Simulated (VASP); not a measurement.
**NaTiO2 in VASP: convergence with ENCUT**

Input of the first run (ENCUT 200 eV); the others differ in this setting and in those tied to it:

INCAR

```
SYSTEM = NaTiO2
PREC     = Accurate       ! precision mode
ENCUT    = 200            ! plane-wave cutoff, eV
EDIFF    = 1E-6           ! SCF threshold, eV
ISMEAR   = 0              ! smearing method
SIGMA    = 0.02           ! smearing width, eV
LREAL    = .False.        ! projectors in reciprocal space
LASPH    = .True.         ! aspherical terms in the spheres
NELM     = 100            ! most SCF steps
ALGO     = Normal         ! electronic algorithm
ISIF     = 2              ! what is computed and relaxed
LWAVE    = .False.        ! write WAVECAR
LCHARG   = .False.        ! write CHGCAR
METAGGA  = R2SCAN         ! meta-GGA
LMIXTAU  = .True.
```

Contents of KPOINTS:

```
regular mesh
0
Gamma
  7 7 7
  0 0 0
```

POSCAR

```
NaTiO2
1.0
    1.5065914500      0.8698309792      5.3990454898
   -1.5065914500      0.8698309792      5.3990454898
    0.0000000000     -1.7396619584      5.3990454898
Ti Na O
1 1 2
Direct
    0.5032680000      0.5004790000      0.4966030000
    0.0017360000     -0.0018680000      0.0005780000
    0.2390910000      0.2307920000      0.2341880000
    0.7597150000      0.7604550000      0.7714690000
```

Potentials or basis: VASP PAW PBE potentials, release 64 (Ti_sv, Na_pv, O).

Launch:

```console
$ cat potpaw_PBE.64/Ti_sv/POTCAR potpaw_PBE.64/Na_pv/POTCAR potpaw_PBE.64/O/POTCAR > POTCAR
$ mpirun -np 1 vasp_std > vasp.out
```

The cell isn't the ideal one: atoms moved at random, drawn with an rms of 0.02 Å.

The cell comes from a database or a generator and needn't be the stable form of this composition.

Hardware: 1 thread of Intel(R) Xeon(R) Platinum 8488C (Sapphire Rapids) (shared host).

```
 ENCUT  energy less the tightest run, at zero smearing (meV/atom)  largest force (eV/Å)  SCF cycles  CPU time (s)  peak memory (GiB)
200 eV                                                    -279.45                 0.569          21           460               0.18
250 eV                                                    -186.51                 0.329          20           690                0.2
300 eV                                                     -83.73                 0.475          21           510               0.23
350 eV                                                     -20.69                 0.588          21           830               0.26
400 eV                                                       0.00                 0.583          24          1300               0.31
```

Not settled before the last step: the energy (to 1 meV/atom), the largest force (to 0.005 eV/Å). The tightest run that finished is the yardstick and may itself not be fully converged.

Caveat, for the tightest run too: the PAW data sets were made with another functional, which shifts forces and pressure a little; an odd number of electrons without spin polarisation forces a metal; a magnetic or distorted state may lie lower.
